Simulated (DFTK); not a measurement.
**Pb under changes of volume**

One of the cells (29.314 Å³/atom); the others are scaled copies at fixed shape and fractional positions:

```
CELL_PARAMETERS angstrom
3.48000 0.00000 0.00000
-1.74000 3.01377 0.00000
0.00000 0.00000 5.59000
ATOMIC_POSITIONS crystal
Pb 0.66667 0.33333 0.75000
Pb 0.33333 0.66667 0.25000
```

This isn't the form of Pb at room conditions, which is fcc.

| Quantity | Value |
| --- | --- |
| Program | DFTK 0.8.2 |
| Functional | PBE |
| Potentials or basis | dojo.nc.sr.pbe.v0_4_1.standard.upf (PBE) |
| Cutoff | 925 eV |
| k mesh | 9 × 9 × 5 |
| Occupations | fermi-dirac, width 0.05 eV |
| Spin | no spin polarisation |

| volume (Å³/atom) | energy over the lowest point (meV/atom) | pressure (GPa) |
| --- | --- | --- |
| 27.555 | 94.81 | 8.3 |
| 28.141 | 67.55 | 6.7 |
| 28.727 | 45.66 | 5.4 |
| 29.314 | 28.51 | 4.2 |
| 29.900 | 15.51 | 3.1 |
| 30.486 | ? | ? |
| 31.073 | 0.00 | 1.3 |

**Question.** What does the run at 30.486 Å³/atom give?

**Answer.** Energy over the lowest point 6.15 meV/atom; pressure 2.1 GPa.

Worked out: A Birch-Murnaghan fit of order 3 (a polynomial in V^(-2/3)) to the other rows has no minimum within the range. It gives 6.17 meV/atom at 30.486 Å³/atom, against the run's 6.15, and -dE/dV = 2.1 GPa, against 2.1.

Energies are extrapolated to zero smearing.

Caveats: the minimum lies near or beyond the end of the volumes run.

Cost: 7 timed runs behind this (PBE single point; inputs of 2 atoms) needed 51 to 70 s of wall time each (median 66 s), on one thread of AMD EPYC 9R14 (Zen 4). Launch command: `julia --threads=1 run.jl`. The hosts were shared with other jobs.
